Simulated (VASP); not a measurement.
# HCl (Fmmm) in VASP: notebook

Runs on HCl. Level: LDA. Tasks: single point.

All numbers are computed with VASP 6.6.1; they aren't measurements. Logs are shortened: lines on timing, memory, paths and dates and some standing lists are left out, and cuts for length are marked.

## (1) The structure

It takes space group Fmmm (No. 69, orthorhombic). Conventional cell: a = 5.030 Å, b = 5.350 Å, c = 5.710 Å, α = 90.00°, β = 90.00°, γ = 90.00°. Cl (site symmetry mmm) has 6 H at 2.52 to 2.85 Å as nearest neighbours. Around H (site symmetry mmm) lie 6 Cl at 2.52 to 2.85 Å.

## (2) Single point, LDA

File INCAR:

```
SYSTEM = HCl
PREC = Accurate ; ENCUT = 520
EDIFF = 1E-6 ; ISMEAR = 0
SIGMA = 0.05 ; LREAL = .FALSE.
LASPH = .TRUE. ; NELM = 100
ALGO = Normal ; ISIF = 2
LWAVE = .FALSE. ; LCHARG = .FALSE.
GGA = CA ; NBANDS = 11
ADDGRID = .FALSE.
```

File KPOINTS:

```
regular mesh
0
G
  2 2 2
  0 0 0
```

File POSCAR:

```
HCl
1.0
    0.0000000000      2.6750000000      2.8550000000
    2.5150000000      0.0000000000      2.8550000000
    2.5150000000      2.6750000000      0.0000000000
Cl H
1 1
Direct
    0.5000000000      0.5000000000      0.5000000000
    0.0000000000      0.0000000000      0.0000000000
```

Potentials or basis: VASP PAW LDA potentials, release 64 (Cl, H).

Command:

```console
$ cat potpaw_LDA.64/Cl/POTCAR potpaw_LDA.64/H/POTCAR > POTCAR
$ mpirun -np 1 vasp_std > vasp.out
```

OUTCAR:

```text
SYSTEM = HCl
   PREC = Accurate
   ENCUT = 520
   EDIFF = 1E-6
   ISMEAR = 0
   LREAL = .FALSE.
   LASPH = .TRUE.
   NELM = 100
   ISIF = 2
   GGA = CA

 Found      5 irreducible k-points:

 Following reciprocal coordinates:
            Coordinates               Weight
  0.000000  0.000000  0.000000      1.000000
  0.500000 -0.000000  0.000000      4.000000
  0.500000  0.500000  0.000000      1.000000
  0.500000  0.000000  0.500000      1.000000
  0.000000  0.500000  0.500000      1.000000
   k-points           NKPTS =      5   k-points in BZ     NKDIM =      5   number of bands    NBANDS=     11
   number of dos      NEDOS =    301   number of ions     NIONS =      2
   total plane-waves  NPLWV =  23520
   dimension x,y,z NGX =    30 NGY =   28 NGZ =   28
   dimension x,y,z NGXF=    60 NGYF=   56 NGZF=   56
   ions per type =               1   1
   NGX,Y,Z   is equivalent  to a cutoff of  12.75, 12.23, 12.68 a.u.
   NGXF,Y,Z  is equivalent  to a cutoff of  25.50, 24.47, 25.36 a.u.
 SYSTEM =  HCl
   PREC   = accura    normal or accurate (medium, high low for compatibility)
   ISTART =      0    job   : 0-new  1-cont  2-samecut
   ICHARG =      2    charge: 1-file 2-atom 10-const
   ISPIN  =      1    spin polarized calculation?
   LNONCOLLINEAR =      F non collinear calculations
   LSORBIT =      F    spin-orbit coupling
   LASPH  =      T    aspherical Exc in radial PAW
   ENCUT  =  520.0 eV  38.22 Ry    6.18 a.u.   7.27  7.07  6.83*2*pi/ulx,y,z
   NELM   =    100;   NELMIN=  2; NELMDL= -5     # of ELM steps
   EDIFF  = 0.1E-05   stopping-criterion for ELM
   LREAL  =      F    real-space projection
   EDIFFG = 0.1E-04   stopping-criterion for IOM
   NSW    =      0    number of steps for IOM
   IBRION =     -1    ionic relax: 0-MD 1-quasi-New 2-CG
   NFREE  =      0    steps in history (QN), initial steepest desc. (CG)
   ISIF   =      2    stress and relaxation
   ISYM   =      2    0-nonsym 1-usesym 2-fastsym
   POTIM  = 0.5000    time-step for ionic-motion
   TEBEG  =    0.0;   TEEND  =   0.0 temperature during run
   PSTRESS=    0.0 pullay stress
   NELECT =       8.0000    total number of electrons
   NUPDOWN=      -1.0000    fix difference up-down
   EMIN   =  10.00;   EMAX   =-10.00  energy-range for DOS
   EFERMI =   0.00;   METHOD = LEGACY
   ISMEAR =     0;   SIGMA  =   0.05  broadening in eV -4-tet -1-fermi 0-gaus
   EFERMI_NEDOS =   21; number of points for ismear=-14 and -15
   IALGO  =     38    algorithm
   IMIX   =      4    mixing-type and parameters
     AMIX     =   0.40;   BMIX     =  1.00
     AMIX_MAG =   1.60;   BMIX_MAG =  1.00
  volume/ion in A,a.u.               =      19.21       129.62
  Fermi-wavevector in a.u.,A,eV,Ry     =   0.970373  1.833740 12.811579  0.941624
  Thomas-Fermi vector in A             =   2.100503
   LORBIT       =      0    0 simple, 1 ext, 2 COOP (PROOUT), +10 PAW based schemes
   GGA     = CA    functional components
   LHFCALC =     F    Hartree Fock is set to
   AEXX    =    0.0000 exact exchange contribution
   IVDW    =     0    specifies the selected vdW correction
   LEPSILON=     F    determine dielectric tensor
   LRPA    =     F    only Hartree local field effects (RPA)
 non-spin polarized calculation
 Gauss-broadening in eV      SIGMA  =   0.05
  energy-cutoff  :      520.00
  volume of cell :       38.41
 maximum number of plane-waves:      1050
 NGX is ok and might be reduce to    30
   NGX = 15   NGY = 15   NGZ = 13

 number of electron       7.9999999 magnetization

 Free energy of the ion-electron system (eV)
  ---------------------------------------------------
  ext. energy  EPLUGINS =         0.00000000
  ---------------------------------------------------
  free energy    TOTEN  =        -2.80243565 eV

  energy without entropy =       -2.78996937  energy(sigma->0) =       -2.79620251

 E-fermi :  -1.9285     XC(G=0):  -8.2498

 val. band max:       -1.9358790303   @ k =   0.5000   0.0000   0.5000
 cond. band min:      -1.9108542782   @ k =   0.0000   0.0000   0.0000
 fundamental gap:      0.0250247522
 Fermi energy:        -1.9285193328

 k-point     1 :       0.0000    0.0000    0.0000
  band No.  band energies     occupation
      1     -15.0568      2.00000
      2      -1.9687      1.74483
      3      -1.9109      0.61733
      4      -1.9055      0.51465
      5      -1.8462      0.01986
      6       9.3463      0.00000
      7      10.1939      0.00000
      8      10.6825      0.00000
      9      11.0668      0.00000
     10      12.6488      0.00000
     11      13.7388      0.00000

 k-point     2 :       0.5000   -0.0000    0.0000
  band No.  band energies     occupation
      1     -14.5673      2.00000
      2      -5.2472      2.00000
      3      -2.2710      2.00000
      4      -2.0303      1.99601
      5       0.9740      0.00000
      6       5.8356      0.00000
      7       8.7602      0.00000
      8       9.7524      0.00000
      9      12.4418      0.00000
     10      14.8391      0.00000
     11      15.7344      0.00000

 k-point     3 :       0.5000    0.5000    0.0000
  band No.  band energies     occupation
      1     -14.5472      2.00000
      2      -3.9713      2.00000
      3      -2.5880      2.00000
      4      -2.4019      2.00000
      5      -1.8406      0.01285
      6       7.5899      0.00000
      7       9.7144      0.00000
      8      13.3585      0.00000
      9      13.4784      0.00000
     10      14.4096      0.00000
     11      15.5128      0.00000

 k-point     4 :       0.5000    0.0000    0.5000
  band No.  band energies     occupation
      1     -14.4295      2.00000
      2      -3.9744      2.00000
      3      -2.8835      2.00000
      4      -2.4339      2.00000
      5      -1.9359      1.16490
      6       7.3542      0.00000
      7      10.4462      0.00000
      8      12.4357      0.00000
      9      12.9135      0.00000
     10      14.4375      0.00000
     11      15.3702      0.00000

 k-point     5 :       0.0000    0.5000    0.5000
  band No.  band energies     occupation
      1     -14.3583      2.00000
      2      -3.8785      2.00000
      3      -2.9677      2.00000
      4      -2.6921      2.00000
      5      -1.9954      1.94153
      6       6.9829      0.00000
      7      11.2456      0.00000
      8      12.4394      0.00000
      9      13.3323      0.00000
     10      13.3957      0.00000
     11      15.4014      0.00000

------------------------ aborting loop because EDIFF is reached ----------------------------------------

  FORCE on cell =-STRESS in cart. coord.  units (eV):
  Direction    XX          YY          ZZ          XY          YZ          ZX
  --------------------------------------------------------------------------------------
  -------------------------------------------------------------------------------------
  Total       -3.3111842     -1.2119998     -0.5953332      0.0000000      0.0000000      0.0000000
  in kB     -138.1007505    -50.5493137    -24.8297776      0.0000000      0.0000000      0.0000000
  external PRESSURE =     -71.1599473 kB  Pullay stress =       0.0000000 kB

 VOLUME and BASIS-vectors are now :
 -----------------------------------------------------------------------------
  energy-cutoff  :      520.00
  volume of cell :       38.41
      direct lattice vectors                 reciprocal lattice vectors
     0.000000000  2.675000000  2.855000000    -0.198807157  0.186915888  0.175131349
     2.515000000  0.000000000  2.855000000     0.198807157 -0.186915888  0.175131349
     2.515000000  2.675000000  0.000000000     0.198807157  0.186915888 -0.175131349

 POSITION                                       TOTAL-FORCE (eV/Angst)
 -----------------------------------------------------------------------------------
      2.51500      2.67500      2.85500        -0.000000      0.000000     -0.000000
      0.00000      0.00000      0.00000         0.000000      0.000000      0.000000
 -----------------------------------------------------------------------------------
    total drift:                               -0.000000     -0.000000      0.000000

  FREE ENERGIE OF THE ION-ELECTRON SYSTEM (eV)
  ---------------------------------------------------
  free  energy   TOTEN  =        -2.8024356511 eV

  energy  without entropy=       -2.7899693714  energy(sigma->0) =       -2.79620251
```

It used 4.8 s of CPU time on 1 thread of Intel(R) Xeon(R) Platinum 8559C (Emerald Rapids) (shared host), which was overloaded at the time.

These settings aren't checked as converged: the numbers below hold their error.

What came out:

```
Free energy            : -2.8024 eV
Pressure               : -7.1 GPa
Band gap on the k mesh : none (metal or under the smearing width)
```

Caveat: the k mesh is coarse (spacing up to 1.02 Å⁻¹), so the values aren't converged.

## (3) Single point, LDA

INCAR: that of step 2 with these lines changed.

```diff
@@ -1,3 +1,3 @@
 SYSTEM = HCl
-PREC = Accurate ; ENCUT = 520
+PREC = Accurate ; ENCUT = 280
 EDIFF = 1E-6 ; ISMEAR = 0
```

File KPOINTS:

```
regular mesh
0
G
  3 3 3
  0 0 0
```

POSCAR is that of step 2.

Potentials or basis: VASP PAW LDA potentials, release 64 (Cl, H).

Command:

```console
$ cat potpaw_LDA.64/Cl/POTCAR potpaw_LDA.64/H/POTCAR > POTCAR
$ mpirun -np 1 vasp_std > vasp.out
```

Wall time 6.5 s (1 thread of Intel Xeon Platinum 8559C (Emerald Rapids), shared host); peak memory 0.11 GiB.

The run converged, but some of its settings lie outside the range that counts as converged, so its numbers aren't taken as properties of the crystal.

Results:

```
Free energy            : -3.6378 eV
Band gap on the k mesh : 0.03 eV, direct
```

Caveat: the k mesh is coarse (spacing up to 0.68 Å⁻¹), so the values aren't converged; the cutoff is under 1.25 times the usual one of these potentials, so pressure, stress and relaxed cells hold a basis-set (Pulay) error.

## (4) Single point, LDA

INCAR: that of step 3 with these lines changed.

```diff
@@ -1,3 +1,3 @@
 SYSTEM = HCl
-PREC = Accurate ; ENCUT = 280
+PREC = Accurate ; ENCUT = 650
 EDIFF = 1E-6 ; ISMEAR = 0
```

File KPOINTS:

```
regular mesh
0
G
  2 2 2
  0 0 0
```

POSCAR is that of step 3.

Command:

```console
$ cat potpaw_LDA.64/Cl/POTCAR potpaw_LDA.64/H/POTCAR > POTCAR
$ mpirun -np 1 vasp_std > vasp.out
```

It used 5.3 s of CPU time on 1 thread of Intel(R) Xeon(R) Platinum 8559C (Emerald Rapids) (shared host), which was overloaded at the time.

The run converged, but some of its settings lie outside the range that counts as converged, so its numbers aren't taken as properties of the crystal.

Results:

```yaml
Free_energy: -2.8023 eV
Pressure: -7.1 GPa
Band_gap_on_the_k_mesh: none (metal or under the smearing width)
```

Caveat: the k mesh is coarse (spacing up to 1.02 Å⁻¹), so the values aren't converged.

## (5) Single point, LDA

INCAR: that of step 4 with these lines changed.

```diff
@@ -1,3 +1,3 @@
 SYSTEM = HCl
-PREC = Accurate ; ENCUT = 650
+PREC = Accurate ; ENCUT = 340
 EDIFF = 1E-6 ; ISMEAR = 0
```

File KPOINTS:

```
regular mesh
0
G
  3 3 3
  0 0 0
```

POSCAR is that of step 4.

Potentials or basis: VASP PAW LDA potentials, release 64 (Cl, H).

Command:

```console
$ cat potpaw_LDA.64/Cl/POTCAR potpaw_LDA.64/H/POTCAR > POTCAR
$ mpirun -np 1 vasp_std > vasp.out
```

OUTCAR:

```text
SYSTEM = HCl
   PREC = Accurate
   ENCUT = 340
   EDIFF = 1E-6
   ISMEAR = 0
   LREAL = .FALSE.
   LASPH = .TRUE.
   NELM = 100
   ISIF = 2
   GGA = CA

 Found      8 irreducible k-points:

 Following reciprocal coordinates:
            Coordinates               Weight
  0.000000  0.000000  0.000000      1.000000
  0.333333 -0.000000 -0.000000      8.000000
  0.333333  0.333333  0.000000      2.000000
 -0.333333  0.333333  0.000000      4.000000
  0.333333  0.000000  0.333333      2.000000
 -0.333333  0.000000  0.333333      4.000000
   k-points           NKPTS =      8   k-points in BZ     NKDIM =      8   number of bands    NBANDS=     11
[... 163 lines left out ...]
  --------------------------------------------------------------------------------------
  -------------------------------------------------------------------------------------
  Total       -3.7766499     -2.3291090     -1.5259163     -0.0000000      0.0000000      0.0000000
  in kB     -157.5140965    -97.1409856    -63.6419388     -0.0000000      0.0000000      0.0000000
  external PRESSURE =    -106.0990070 kB  Pullay stress =       0.0000000 kB

 VOLUME and BASIS-vectors are now :
 -----------------------------------------------------------------------------
  energy-cutoff  :      340.00
  volume of cell :       38.41
      direct lattice vectors                 reciprocal lattice vectors
     0.000000000  2.675000000  2.855000000    -0.198807157  0.186915888  0.175131349
     2.515000000  0.000000000  2.855000000     0.198807157 -0.186915888  0.175131349
     2.515000000  2.675000000  0.000000000     0.198807157  0.186915888 -0.175131349

 POSITION                                       TOTAL-FORCE (eV/Angst)
 -----------------------------------------------------------------------------------
      2.51500      2.67500      2.85500        -0.000000     -0.000000      0.000000
      0.00000      0.00000      0.00000         0.000000      0.000000     -0.000000
 -----------------------------------------------------------------------------------
    total drift:                               -0.000000     -0.000000      0.000000

  FREE ENERGIE OF THE ION-ELECTRON SYSTEM (eV)
  ---------------------------------------------------
  free  energy   TOTEN  =        -3.6343133935 eV

  energy  without entropy=       -3.6323818166  energy(sigma->0) =       -3.63334761
```

OSZICAR:

```text
N       E                     dE             d eps       ncg     rms          rms(c)
DAV:   1     0.207827871167E+02    0.20783E+02   -0.25607E+03   192   0.407E+02
DAV:   2    -0.254547831238E+01   -0.23328E+02   -0.21844E+02   228   0.914E+01
DAV:   3    -0.406742418130E+01   -0.15219E+01   -0.15170E+01   218   0.212E+01
DAV:   4    -0.407805618357E+01   -0.10632E-01   -0.10631E-01   205   0.226E+00
DAV:   5    -0.407814217947E+01   -0.85996E-04   -0.85996E-04   228   0.193E-01    0.344E+00
DAV:   6    -0.365737974170E+01    0.42076E+00   -0.19377E+00   207   0.325E+00    0.168E+00
DAV:   7    -0.364007750223E+01    0.17302E-01   -0.33399E-02   182   0.936E-01    0.921E-01
DAV:   8    -0.363453686497E+01    0.55406E-02   -0.21894E-02   185   0.690E-01    0.346E-01
DAV:   9    -0.363444194763E+01    0.94917E-04   -0.42915E-04   203   0.110E-01    0.306E-01
DAV:  10    -0.363431163308E+01    0.13031E-03   -0.56663E-04   188   0.683E-02    0.144E-02
DAV:  11    -0.363431297170E+01   -0.13386E-05   -0.77816E-06   216   0.160E-02    0.110E-02
DAV:  12    -0.363431339354E+01   -0.42184E-06   -0.11180E-06   122   0.480E-03
   1 F= -.36343134E+01 E0= -.36333476E+01  d E =-.193158E-02
```

Run time: 4.7 s. Hardware: 1 thread of Intel Xeon Platinum 8559C (Emerald Rapids), shared host; peak memory 0.12 GiB.

These settings aren't checked as converged: the numbers below hold their error.

What came out:

```
Free energy            : -3.6343 eV
Pressure               : -10.6 GPa
Band gap on the k mesh : 0.03 eV, direct
```

Caveat: the k mesh is coarse (spacing up to 0.68 Å⁻¹), so the values aren't converged.

## (6) The reference run

An earlier run on the cell as given: functional PBE; potentials or basis VASP PAW PBE potentials, release 64 (Cl, H); cutoff 520 eV; k mesh 9 × 9 × 9; occupations fermi-dirac, width 0.05 eV; no spin polarisation.

* Pressure: -9.3 GPa
* Band gap on the k mesh: none (metal or under the smearing width)
